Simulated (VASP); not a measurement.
Input of a VASP 6.6.1 run:

INCAR

```
SYSTEM = CeH3
PREC = Accurate
ENCUT = 520
EDIFF = 1E-7
ISMEAR = -1
SIGMA = 0.05
LREAL = .FALSE.
LASPH = .TRUE.
NELM = 120
ALGO = Normal
ISIF = 2
LWAVE = .FALSE.
LCHARG = .TRUE.
ISPIN = 2
MAGMOM = 1 0 0 0
LORBIT = 11
LMAXMIX = 6
GGA = PE
LELF = .TRUE.
LVHAR = .TRUE.
NBANDS = 20
```

Contents of KPOINTS:

```
Automatic mesh
0
G
  10 10 10
  0 0 0
```

The input POSCAR:

```
CeH3
1.0
   -1.8148470000      1.8148470000      3.0244740000
    1.8148470000     -1.8148470000      3.0244740000
    1.8148470000      1.8148470000     -3.0244740000
Ce H
1 3
Direct
    0.0000000000      0.0000000000      0.0000000000
    0.5000000000      0.5000000000      0.0000000000
    0.2500000000      0.7500000000      0.5000000000
    0.7500000000      0.2500000000      0.5000000000
```

Potentials or basis: VASP PAW PBE potentials, release 64 (Ce, H).

Command:

```sh
$ cat potpaw_PBE.64/Ce/POTCAR potpaw_PBE.64/H/POTCAR > POTCAR
$ mpirun -np 1 vasp_std > vasp.out
```

Question: What does it give for the site moments?

Answer: Ce +0.92; H -0.01 μB.

Question: Predict the pressure.

Answer: -0.1 GPa.

Stress tensor (GPa, compression positive):
```
 0.29  0.00  0.00
 0.00  0.29  0.00
 0.00  0.00 -1.01
```

Caveat: the magnetic or orbital state may not be the lowest. The state reached can hang on the start; a lower one may exist.

Cost: the PBE single point behind this (4 atoms in its input) took 7.6 min on one MPI rank of AMD EPYC 7R43 (Zen 3). The host was shared with other jobs.
